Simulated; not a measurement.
# Elastic constants of ScAg at 3 GPa (stress–strain coefficients): input and output

These are results of DFT PBE, scalar-relativistic, plane waves, PAW, not measurements.

It can be run as:
```bash
dft run input.yaml --threads 1 --pin off --backend cpu --events-out ev --progress --plain --runs-dir out  # memory cap (--max-ram) not shown
```

Input (bare energies are in eV):
```yaml
crystal:
  lattice:
    - [3.4005893464, 0.0, 0.0]
    - [0.0, 3.4005893464, 0.0]
    - [0.0, 0.0, 3.4005893464]
  atoms:
    - { symbol: Sc, position: [0.5, 0.5, 0.5] }
    - { symbol: Ag, position: [0.0, 0.0, 0.0] }
basis:
  ecutwfc: 420
kpoints:
  mp_grid: { grid: [12, 12, 12] }
hamiltonian:
  xc: pbe
scf:
  occupations: { method: fermi_dirac, width: 0.15 }
output:
  forces: true
  stress: true
  eigenvalues: true
elastic:
  mode: relaxed_ion
  amplitude: 0.005
```

From the output:
```
--- Elastic constants: 2 strain directions × 4 members + reference (group order 48) ---
  dense FFT box of the reference and of every strained cell: 24×24×24
  strains applied: 11, 23; error gains: componentwise 1.00 (the most a stress slope's error grows in a printed constant), spectral 1.73 (1 for all six strains in a standard setting)
  C = ∂σ_k/∂η_j (tension-positive GPa; Voigt order 11 22 33 23 13 12):
       117.223     80.922     80.922     -0.000     -0.000     -0.000
        80.922    117.223     80.922     -0.000     -0.000     -0.000
        80.922     80.922    117.223     -0.000     -0.000     -0.000
        -0.000     -0.000     -0.000     48.021      0.000      0.000
        -0.000     -0.000      0.000      0.000     48.021      0.000
        -0.000     -0.000      0.000      0.000      0.000     48.021
  reference stress σ⁰ (GPa):     -3.000     -3.000     -3.000      0.000     -0.000      0.000
  C* (energy form; C + prestress term) asymmetry max|C*_kj − C*_jk| = 1.421e-14 GPa — a small one proves nothing (zero by symmetry where the batch's group is 432, −43m or m−3m); a large one is finite-difference/SCF noise where every solve ...
  moduli (Voigt/Reuss/Hill, GPa): K = 93.02/93.02/93.02   G = 36.07/28.96/32.52   E = 87.37   ν = 0.343
  mechanically stable: yes (min eigenvalue of sym C = 36.30 GPa)
  strain η (Voigt 11):  stress-route row diagonal C_11 = 117.22 GPa, energy-path curvature d²(F+E_count+ΔE)/dδ²/Ω₀ = 117.21 GPa
    cells at ±δ against ±2δ: C31 80.93 and 80.97 GPa, apart by 0.03 % of the column's largest entry
         δ    σ_11 (GPa) F (eV) n_scf n_hpsi n_pw
    -1.000e-2      -4.2041       -9726.9895274       8   71146    783   relax 0 steps, max|allowed force component| 3.16e-30 eV/Å
    -5.000e-3      -3.5940       -9726.9943080       4   57199    783   relax 0 steps, max|allowed force component| 4.73e-30 eV/Å
     5.000e-3      -2.4219       -9727.0016825       4   57548    804   relax 0 steps, max|allowed force component| 1.03e-29 eV/Å
     1.000e-2      -1.8603       -9727.0043083       8   67485    804   relax 0 steps, max|allowed force component| 0.00e0 eV/Å
  strain η (Voigt 23):  stress-route row diagonal C_44 = 48.02 GPa, energy-path curvature d²(F+E_count+ΔE)/dδ²/Ω₀ = 49.52 GPa
    cells at ±δ against ±2δ: C44 48.03 and 48.05 GPa, apart by 0.04 % of the column's largest entry
         δ    σ_23 (GPa) F (eV) n_scf n_hpsi n_pw
    -1.000e-2      -0.4805       -9726.9977473       8  124945    784   relax 0 steps, max|allowed force component| 8.06e-29 eV/Å
    -5.000e-3      -0.2401       -9726.9982035       4   81198    788   relax 0 steps, max|allowed force component| 6.51e-30 eV/Å
     5.000e-3       0.2401       -9726.9982035       4   80828    788   relax 0 steps, max|allowed force component| 1.26e-29 eV/Å
     1.000e-2       0.4805       -9726.9977473       6   88875    784   relax 0 steps, max|allowed force component| 1.62e-28 eV/Å
```

In a metal, frequencies and elastic constants depend on the k mesh and the smearing, soft modes and shear constants most.

Cost: the PBE elastic-constant run behind this (2 atoms in its input) took 65 s of wall time on one thread (processor not recorded). The program was a development build.
